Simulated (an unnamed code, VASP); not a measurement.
# Two plane-wave programs on CuNi

```
CELL_PARAMETERS angstrom
1.25479 0.72445 4.13707
-1.25479 0.72445 4.13707
0.00000 -1.44890 4.13707
ATOMIC_POSITIONS crystal
Cu 0.00000 0.00000 0.00000
Ni 0.50000 0.50000 0.50000
```

The cell comes from a database or a generator and needn't be the stable form of this composition.

Alike in both runs: functional PBE; k mesh 9 × 9 × 9; occupations gaussian, width 0.1 eV; no spin polarisation.

The unnamed code relaxed the structure, and its values are those at the end. VASP's run is a single point on that final structure, the one shown.

|  | VASP | unnamed code |
| --- | --- | --- |
| version | VASP 6.6.1 | unnamed code |
| potentials or method | VASP PAW PBE potentials, release 64 (Cu, Ni) | scalar-relativistic, plane waves, PAW |
| plane-wave cutoff (eV) | 520 | 420 |
| valence electrons in the cell | 21 | 37 |

```csv
,VASP,unnamed code,unnamed code less VASP
gap on the k mesh at the Fermi level (eV),none,none,-
pressure (GPa),0.6,0.3,-0.27
```

A gap of «none» marks a metal or a gap that the smearing closes. The two sets of potentials don't hold the same shells in valence.

Spin polarisation is off, so any magnetic state and its effect on volume and gap are missing.

Time and hardware:

|  | unnamed code | VASP |
| --- | --- | --- |
| wall time | 13 s | not given |
| run on | 1 thread | 1 core |
| processor | Arm Neoverse V1 | Intel Xeon Platinum 8259CL (Skylake/Cascade Lake) |
| launch command | `dft run input.yaml --threads 1 --pin off --max-ram 2560MiB --backend cpu --events-out ev --progress --plain --runs-dir out` | `mpirun -np 1 vasp_std > vasp.out` |

Each time is that of a single run on a host shared with other jobs, which can slow it. The unnamed code's time covers its whole relaxation, of 4 steps. The unnamed code was a development build. These times show the scale of the cost.
